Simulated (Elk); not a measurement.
The system is MnAu.

```xyz
2
Lattice="3.1887 0.0000 0.0000 0.0000 3.1887 0.0000 0.0000 0.0000 3.3099" Properties=species:S:1:pos:R:3 pbc="T T T"
Au    0.0000    0.0000    0.0000
Mn    1.5944    1.5944    1.6549
```

The cell comes from a database or a generator and needn't be the stable form of this composition.

Base run:

| Property | Result |
| --- | --- |
| Program | Elk 11.2.3 (patched build) |
| Functional | PBEsol |
| Potentials or basis | APW+lo |
| rgkmax | 8 |
| k mesh | 8 × 8 × 8 |
| Occupations | fermi-dirac, width 0.05 eV |
| Spin | collinear spin, ferromagnetic start |
| Seed fields in the spheres | [0.0, 4.0] a.u. |

Its results: net moment 4.12 μB per cell; site moments Au +0.06; Mn +3.88 μB.

**Question.** The run is repeated on the same cell with these changes: functional from PBEsol to LDA. What comes out?

**Answer.** Net moment 4.02 μB per cell; site moments Au +0.07; Mn +3.78 μB.

Caveats: no other magnetic states were tried; some core charge leaks from the spheres.

Wall-clock times with 2 atoms in the input: PBEsol band structure, 9.8 min; LDA band structure, 11 min. They ran on 2 threads of Arm Neoverse V2. Launch command: `OMP_NUM_THREADS=2 elk`. This isn't a like-for-like benchmark. The hosts were shared, so the times are rough.
